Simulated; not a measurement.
Runs of the program on CuO. The typed cell holds 4 atoms: a = 2.880 Å, b = 2.880 Å, c = 5.176 Å, α = 89.81°, β = 89.81°, γ = 89.22°. The cell comes from a database or a generator and needn't be the stable form of this composition.

```tsv
level	cutoff (eV)	gap on the mesh (eV)	pressure (GPa)	relaxed volume (Å³/atom)
LDA	420	none	0.0	10.27
revPBE	420	none	0.0	11.49
r2SCAN	500	none	0.0	(b)
BLYP	420	none	0.0	11.65
PBE	420	none	0.0	11.20
PBEsol	420	none	0.0	(a)
RPBE	420	none	0.0	11.61
```

Alike in all rows: task relaxation of cell and atoms; potentials or basis built-in PAW; no spin polarisation; cell relaxed; k mesh 9 × 9 × 5; smearing fermi-dirac 0.05 eV.

Task: Fill in the values left out.

Result: (a) 10.67; (b) 10.73.

Caveats: the plane-wave basis is chosen anew once the cell has moved, so the energies of steps on either side of that aren't comparable; the run has no spin polarisation; semilocal functionals often make such compounds metallic where correlation or magnetic order opens a gap, which also shifts bond lengths; the PAW data sets come from PBE, with cores solved anew for the run's functional, which leaves a small shift of forces and pressure (some runs).

A gap of «none» marks a metal or a gap under the smearing width.

Wall-clock times with 4 atoms in the input: LDA cell relaxation, 55 s; PBEsol cell relaxation, 57 s; PBE cell relaxation, 61 s; revPBE cell relaxation, 64 s; RPBE cell relaxation, 65 s; BLYP cell relaxation, 81 s; r2SCAN cell relaxation, 1.7 min. They ran on 2 threads of Arm Neoverse V1. This isn't a like-for-like benchmark. The hosts were shared, and the program was a development build.
